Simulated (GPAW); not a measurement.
TiH:

```xyz
2
Lattice="-0.0135 2.0924 2.1214 2.0748 -0.0896 2.1975 1.9469 2.0405 0.0384" Properties=species:S:1:pos:R:3 pbc="T T T"
Ti   -0.0032    2.0902    2.1146
H     1.9939    2.0239    2.1854
```

The cell comes from a database or a generator and needn't be the stable form of this composition.

The cell isn't the ideal one: cell sheared at random, sigma 0.03, atoms nudged by 0.01 Å.

Base run:

- Program: GPAW 26.7.0
- Functional: PBE
- Potentials or basis: GPAW PAW data sets (gpaw-data 1.2.1)
- Cutoff: 600 eV
- Basis: pw
- k mesh: 11 × 10 × 11
- Occupations: fermi-dirac, width 0.05 eV
- Spin: no spin polarisation

Its results: band gap on the k mesh none (metal or under the smearing width); pressure 1.3 GPa; largest force 0.107 eV/Å.

The run is repeated on the same cell with these changes: functional from PBE to r2SCAN; dispersion from none to D4. What comes out?

Band gap on the k mesh none (metal or under the smearing width); pressure -0.8 GPa; largest force 0.114 eV/Å.

Several settings changed at once, so the effect can't be laid on one alone.

Caveats: the PAW data sets were made with another functional, which shifts forces and pressure a little (some runs); pairwise dispersion overbinds metals, which lowers pressure and volume (some runs).

Wall-clock times with 2 atoms in the input: PBE single point, 98 s; r2SCAN+D4 single point, 5 min. They ran on one thread of AMD EPYC 7B13 (Zen 3). The times give a sense of scale, and aren't a controlled comparison. The hosts were shared with other jobs, which can slow a run.
